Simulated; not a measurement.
Space group R-3m:H (No. 166). a = 2.811 Å, b = 2.811 Å, c = 14.444 Å, α = 90.00°, β = 90.00°, γ = 120.00°
```json
{"atom": "Ni", "site": "3a", "symmetry": "-3m", "x": "0.0000", "y": "0.0000", "z": "0.0000"}
{"atom": "O", "site": "6c", "symmetry": "3m", "x": "0.6667", "y": "0.3333", "z": "0.9346"}
```

Equation of state of this NiO2 structure (not necessarily the ground state), with shape and atoms relaxed at each volume where symmetry leaves them free. Method: DFT PBE+D3(BJ), scalar-relativistic, plane waves, PAW.

Settings: cutoff 420 eV, Γ-centred mesh 12×12×12 on the computed 3-atom cell, Gaussian smearing of 0.02 eV; no spin polarisation.

```json
{"V (Å³/atom)": "9.662", "E − E(largest V) (meV/atom)": "22.31", "P (GPa)": "9.25", "gap on mesh (eV)": "0.77"}
{"V (Å³/atom)": "9.991", "E − E(largest V) (meV/atom)": "7.36", "P (GPa)": "5.53", "gap on mesh (eV)": "0.83"}
{"V (Å³/atom)": "10.321", "E − E(largest V) (meV/atom)": "-1.12", "P (GPa)": "2.90", "gap on mesh (eV)": "0.89"}
{"V (Å³/atom)": "10.650", "E − E(largest V) (meV/atom)": "-5.10", "P (GPa)": "1.11", "gap on mesh (eV)": "0.95"}
{"V (Å³/atom)": "10.979", "E − E(largest V) (meV/atom)": "-6.10", "P (GPa)": "-0.02", "gap on mesh (eV)": "1.00"}
{"V (Å³/atom)": "11.309", "E − E(largest V) (meV/atom)": "-5.23", "P (GPa)": "-0.75", "gap on mesh (eV)": "1.04"}
{"V (Å³/atom)": "11.638", "E − E(largest V) (meV/atom)": "-3.30", "P (GPa)": "-1.11", "gap on mesh (eV)": "1.08"}
{"V (Å³/atom)": "12.077", "E − E(largest V) (meV/atom)": "0.00", "P (GPa)": "-1.28", "gap on mesh (eV)": "1.13"}
```

**Question.** Fit a third-order Birch–Murnaghan equation to E(V).

**Answer.** V0 = 10.96 Å³/atom, B0 = 32 GPa, B0' = 15.7. B0' is unusual or poorly fixed by this range.

Wall time of the runs with 3 atoms in the input, where recorded: PBE+D3(BJ) cell relaxation, 9.1 s on 2 threads of Intel Xeon Platinum 8259CL (Skylake/Cascade Lake); PBE+D3(BJ) fixed-volume relaxation (7 runs), 76 s to 2.9 min each on one thread of Intel Xeon at 2.5 GHz (Skylake/Cascade Lake). The times give a sense of scale, and aren't a controlled comparison. The hosts were shared with other jobs. The program was a development build.
